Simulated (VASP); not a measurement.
Wanted: the native input for a VASP 6.6.1 run.

* Task: relaxation of cell and atoms
* Functional: PBE
* Potentials or basis: VASP PAW PBE potentials, release 64 (Ti_sv, N)
* Cutoff: 520 eV
* k mesh: 11 × 11 × 11
* Occupations: gaussian, width 0.1 eV
* Spin: no spin polarisation
* Further INCAR settings: ALGO = Normal; EDIFF = 1e-06; IBRION = 2; EDIFFG = -0.01; NSW = 90; ISIF = 3

The structure of TiN lies in POSCAR:

```
TiN
1.0
    0.0000000000      2.1190000000      2.1190000000
    2.1190000000      0.0000000000      2.1190000000
    2.1190000000      2.1190000000      0.0000000000
Ti N
1 1
Direct
    0.0000000000      0.0000000000      0.0000000000
    0.5000000000      0.5000000000      0.5000000000
```

One way to write it, as run:

INCAR

```
PREC = Accurate
ENCUT = 520
EDIFF = 1E-6
ISMEAR = 0
SIGMA = 0.1
LREAL = F
LASPH = T
NELM = 120
ALGO = Normal
ISIF = 3
LWAVE = F
LCHARG = F
GGA = PE
IBRION = 2
NSW = 90
EDIFFG = -0.01
```

KPOINTS

```
regular mesh
0
Gamma
  11 11 11
```

Potentials or basis: VASP PAW PBE potentials, release 64 (Ti_sv, N).

Launch:

```console
$ cat potpaw_PBE.64/Ti_sv/POTCAR potpaw_PBE.64/N/POTCAR > POTCAR
$ mpirun -np 1 vasp_std > vasp.out
```

It gave:

* Relaxed volume: 9.59 Å³/atom
* Relaxed cell: a = 3.005 Å, b = 3.005 Å, c = 3.005 Å, α = 60.00°, β = 60.00°, γ = 60.00°
* Space group after relaxing (to 0.05 Å): Fm-3m (No. 225)
* Energy gained by relaxing: 0.6 meV/atom
* Ionic steps: 3
* Pressure after relaxing: -0.1 GPa
* Band gap on the k mesh: none (metal or under the smearing width)

Run time: 18 s on 1 thread of Intel(R) Xeon(R) Platinum 8488C (Sapphire Rapids), on a shared host, peak memory 0.15 GiB.
